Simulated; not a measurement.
# Sn2Ir (Fm-3m): a series of runs, part 2 of 2

Earlier steps stand in the parts before.

### 3 Single point, r2SCAN0

input.yaml

```yaml
crystal:
  lattice:
    - [0.0, 3.169, 3.169]
    - [3.169, 0.0, 3.169]
    - [3.169, 3.169, 0.0]
  atoms:
    - { symbol: Ir, position: [0.0, 0.0, 0.0] }
    - { symbol: Sn, position: [0.75, 0.75, 0.75] }
    - { symbol: Sn, position: [0.25, 0.25, 0.25] }
hamiltonian:
  xc: r2scan0
  pseudopotentials: { kind: paw }
kpoints:
  mp_grid: { grid: [4, 4, 4] }
scf:
  occupations: { method: fermi_dirac, width: 0.05 }
output:
  forces: true
  stress: true
  eigenvalues: true
```

Potentials or basis: built-in PAW.

On the command line:

```
$ dft run input.yaml --threads 2 --pin off --max-ram 5632MiB --backend cpu --events-out ev --progress --plain --runs-dir out
```

The program printed:

```text
Warning: output.stress: scf.convergence.dr2_threshold = 1e-7 eV (the SCF's general default) is looser than the 3e-10 eV advised for a printed stress (1e-10 eV for each atom of the cell: 3). What an SCF threshold leaves in a stress goes as its square root, and in the free energy as the threshold itself, and one threshold admits the most on a small cell: of the crystals measured, under no hybrid functional and no lock of the moments, on runs that ended without the residual-converged pass, on stresses that held no estimate of that error, the worst erred by over 100 MPa in a component at 1e-7 eV an atom and by under 5 at 1e-10. Set scf.convergence.dr2_threshold to 3e-10 eV or tighter. The threshold is an SCF's pass mark: one that does not reach it within its budget of iterations ends unconverged, or closes short of it on a stop that the run arms, and scf.convergence.dr2_threshold's page says what that costs each kind of run
Warning: output.stress: scf.exx.energy_threshold = 1e-6 eV is looser than the 3e-8 eV advised for a stress under a hybrid functional (1e-8 eV for each atom of the cell: 3). Every SCF of the exchange loop can meet its threshold on dr2 while the loop round them stops early: no threshold on dr2 bounds what that leaves in the stress. Set scf.exx.energy_threshold to 3e-8 eV or tighter. The threshold is the loop's pass mark: a loop that does not reach it within its budget of cycles ends unconverged, and scf.exx.energy_threshold's page has the law
Warning: RAYON_NUM_THREADS=2 ignored (pool sized by the plan → 2); use --threads N
Engine: dft, aarch64-unknown-linux-gnu
Pseudopotentials: kind: paw
Pseudopotential: Ir, paw, valence charge 17, recommended cutoff 500 eV (meta_gga), Ir.paw
Pseudopotential: Sn, paw, valence charge 14, recommended cutoff 500 eV (meta_gga), Sn.paw
Functional definition: r2SCAN0
  parameter a = 0.25
  parameter k0 = 0.174
  parameter k1 = 0.065
  parameter a1 = 4.9479
  exchange = (1 - a)*r2scan_x(k0 = k0, k1 = k1, a1 = a1) + a*exact_x
  correlation = r2scan_c
Crystal: 3 atoms, lattice volume = 63.650 Å³
Basis set: ecut = 500 eV, 1639 PW (Γ), exchange–correlation on 144×144×144 points (64 copies of the dense FFT grid, shifted against one another)
Bands: 27, of which v1, the nominal top of the filled ones, is band 23 counted from 1 (22 counted from 0)
Symmetry: 48 space group operations
Space group: Fm-3m (ITA 225), of the structure as read, at distance tolerance 4.0e-5 Å
k-points: 8 of 64
Non-local potential: Ir, projectors of the file, l = 0: 3, l = 1: 2, l = 2: 2, l = 3: 1
Non-local potential: Sn, projectors of the file, l = 0: 2, l = 1: 2, l = 2: 2, l = 3: 2
PAW form: soft (Blöchl's): semilocal exchange-correlation on the pseudo side does not see the compensation charge
PAW frozen core: Ir, regenerated for the run's functional, and the local potential with it (the file was generated under x = pbe(κ = 0.804, μ = 0.2195149727645171), c = pbe(β = 0.06672455060314922))
[... 48 lines left out ...]
Stability not checked: this state was not tested for a lower state beside it, because the functional holds exact exchange (a hybrid, or Hartree-Fock), whose exchange loop this test does not read (fock_operator; see scf.lower_state_search)
Free energy (F): -24023.043827 eV
Frozen-core exchange: fock
Harris-Foulkes:  -24023.043827 eV  (|F-HF|=1.15e-9)
Internal energy: -24023.034222 eV  (E = F + TS)
E sigma→0 (E₀):  -24023.039024 eV
Entropy (-TS):   -0.009605 eV (-3.202 meV/atom)
Fermi energy:    14.311714 eV
--- Per-component energies (eV) ---
  E_band       = -436.784751
  E_kinetic    = 1000.853483
  E_local      = -3254.488179  (includes V_loc(G=0)·N_el)
  E_nonlocal   = 10.143796
  E_hartree    = 1699.127161
  E_xc         = -771.305520
  E_vxc        = -415.107496  (∫ρ·V_xc dr)
  E_exx        = -149.318024  (= α·E_x^exact, valence–valence)
  E_paw        = -17657.787669  (= ΣΔE_a)
  E_vpaw       = -902.042458  (= ΣTr[D̂ρ^β])
  E_aug_tail   = -0.000041  (compensation charges beyond the density's cutoff)
  E_vtau       = 24.238652  (kinetic-family band-sum trace: ∫τ·v_τ [+ j·A + Jᵃ·Aᵃ] dr)
  E_ewald      = -4899.366238
  E_core_change = -0.892991  (= ΣΔE_core)
  E_smearing   = -0.009605  (= −TS)
  E_closure    = 0.000000  (closes the sum)
  Σ components = -24023.043827   (vs F -24023.043827, Δ=3.64e-12)
--- Forces (eV/Å), atoms counted from 1 ---
  atom   1  Ir    -0.00000000     0.00000000     0.00000000
  atom   2  Sn    -0.00000000     0.00000000    -0.00000000
  atom   3  Sn     0.00000000    -0.00000000     0.00000000
  max |Σ_I F_I| component: 1.85e-17 eV/Å
--- Stress (GPa, compression-positive) ---
       -3.232848       0.000000       0.000000
       -0.000000      -3.232848      -0.000000
        0.000000      -0.000000      -3.232848
  P = ⅓ Tr σ = -3.2328 GPa (-32.328 kbar)
--- Band table (eV; the first three rows and the last of 8) ---
  k-point 0: bands = ["-83.0751", "-38.2505", "-38.2505", "-38.2505", "-10.2854", "-10.2854", "-10.1545", "-10.1545", "-10.1545", "-9.9801", "-9.9801", "-9.9801", "-9.8398", "-9.8398", "0.8779", "8.8826", "8.8826", "8.8826", "11.1437", "11.1437", "12.6445", "18.9592", "18.9592", "18.9592", "19.5338", "19.5338", "19.5338"]
  k-point 1: bands = ["-83.0750", "-38.2491", "-38.2491", "-38.2466", "-10.2211", "-10.2211", "-10.1435", "-10.1288", "-10.1288", "-10.0044", "-10.0044", "-9.9987", "-9.9074", "-9.9074", "1.7505", "7.0259", "9.2524", "9.2524", "10.9819", "10.9819", "12.9974", "15.6348", "16.4185", "16.4185", "18.8553", "19.8367", "19.8367"]
  k-point 2: bands = ["-83.0753", "-38.2485", "-38.2485", "-38.2453", "-10.0909", "-10.0731", "-10.0731", "-10.0680", "-10.0680", "-10.0679", "-10.0679", "-10.0594", "-10.0536", "-10.0536", "3.5931", "4.8343", "9.5086", "9.5086", "10.6675", "11.3497", "11.3497", "14.1460", "14.1460", "16.8599", "18.3850", "19.8004", "19.8004"]
  k-point 7: bands = ["-83.0750", "-38.2456", "-38.2454", "-38.2454", "-10.1823", "-10.1823", "-10.1404", "-10.1151", "-10.0616", "-10.0616", "-10.0280", "-10.0054", "-9.9494", "-9.9494", "5.3705", "5.3705", "7.4780", "8.3447", "11.0525", "11.0904", "11.0904", "11.3459", "12.8992", "19.0738", "19.0738", "21.3329", "21.5781"]
```

Run time: 24 s. Hardware: 2 threads of Arm Neoverse V1, shared host; peak memory 1.2 GiB.

Results:

- Free energy: -24023.0438 eV
- Pressure: -3.2 GPa
- Band gap on the k mesh: none (metal or under the smearing width)

Caveat: the k mesh is coarse (spacing up to 0.43 Å⁻¹), so the values aren't converged, least of all with exact exchange; the PAW data sets come from PBE, with cores solved anew for the run's functional, which leaves a small shift of forces and pressure; the thresholds are loose for stress.

### 4 Single point, r2SCANh

input.yaml: that of step 3 with these lines changed.

```diff
@@ -10,3 +10,3 @@
 hamiltonian:
-  xc: r2scan0
+  xc: r2scanh
   pseudopotentials: { kind: paw }
@@ -20 +20,5 @@
   eigenvalues: true
+  write_density: true
+  write_potential: true
+  elf: true
+  volumetric_format: npy
```

On the command line:

```
$ dft run input.yaml --threads 2 --pin off --max-ram 5632MiB --backend cpu --events-out ev --progress --plain --runs-dir out
```

Wall time 22 s (2 threads of Arm Neoverse V1, shared host); peak memory 1.2 GiB.

Results (log left out):

- Free energy: -24025.3195 eV
- Pressure: -1.0 GPa
- Band gap on the k mesh: none (metal or under the smearing width)

Levels at points of the mesh, in eV from the Fermi level:
```tsv
k point	band 19	band 20	band 21	band 22	band 23	band 24	band 25	band 26	band 27
(0.00, 0.00, 0.00)	-2.70	-2.70	-1.88	4.09	4.09	4.09	4.55	4.55	4.55
(0.00, 0.00, -0.50)	-3.31	-2.55	-2.55	-0.16	-0.16	1.94	3.34	4.82	4.82
(0.00, -0.50, -0.50)	-3.35	-2.91	-2.91	-2.67	-2.51	1.83	3.95	9.29	9.29
```

Caveat: the k mesh is coarse (spacing up to 0.43 Å⁻¹), so the values aren't converged, least of all with exact exchange; the PAW data sets come from PBE, with cores solved anew for the run's functional, which leaves a small shift of forces and pressure; the thresholds are loose for stress. Spin-orbit coupling is left out, which matters for the levels of Ir.

### 5 Single point, r2SCAN50

input.yaml: that of step 4 with these lines changed.

```diff
@@ -10,3 +10,3 @@
 hamiltonian:
-  xc: r2scanh
+  xc: r2scan50
   pseudopotentials: { kind: paw }
@@ -20,5 +20 @@
   eigenvalues: true
-  write_density: true
-  write_potential: true
-  elf: true
-  volumetric_format: npy
```

On the command line:

```
$ dft run input.yaml --threads 2 --pin off --max-ram 5632MiB --backend cpu --events-out ev --progress --plain --runs-dir out
```

It took 31 s on 2 threads of Arm Neoverse V1, shared host; peak memory 1.2 GiB.

The run converged. Its results:

```yaml
Free_energy: -24019.3587 eV
Pressure: -6.7 GPa
Band_gap_on_the_k_mesh: none (metal or under the smearing width)
```

Levels at points of the mesh, in eV from the Fermi level:
| k point | band 20 | band 21 | band 22 | band 23 | band 24 | band 25 | band 26 | band 27 |
| --- | --- | --- | --- | --- | --- | --- | --- | --- |
| (0.00, 0.00, 0.00) | -3.98 | -1.25 | 5.57 | 5.57 | 5.57 | 6.35 | 6.35 | 6.35 |
| (0.00, 0.00, -0.50) | -3.67 | -3.67 | -0.18 | -0.18 | 3.58 | 5.33 | 6.60 | 6.60 |
| (0.00, -0.50, -0.50) | -3.88 | -3.88 | -3.79 | -3.73 | 3.46 | 5.59 | 11.67 | 11.67 |

Caveat: the k mesh is coarse (spacing up to 0.43 Å⁻¹), so the values aren't converged, least of all with exact exchange; the PAW data sets come from PBE, with cores solved anew for the run's functional, which leaves a small shift of forces and pressure; the thresholds are loose for stress.

### 6 Overview

```csv
level,cutoff (eV),gap on the mesh (eV),pressure (GPa)
HF,420,none,1.2
r2SCAN0,500,none,-3.2
r2SCANh,500,none,-1.0
r2SCAN50,500,none,-6.7
```

Alike in all rows: task single point; potentials or basis built-in PAW; no spin polarisation; cell as given; k mesh 4 × 4 × 4; smearing fermi-dirac 0.05 eV; the mesh is coarse, so values aren't converged.

Caveats: all runs use coarse meshes; the PAW data sets come from PBE, with cores solved anew for the run's functional, which leaves a small shift of forces and pressure; the thresholds are loose for stress.

Total energies depend on the potentials used, so only differences within one code and one set of settings carry meaning.
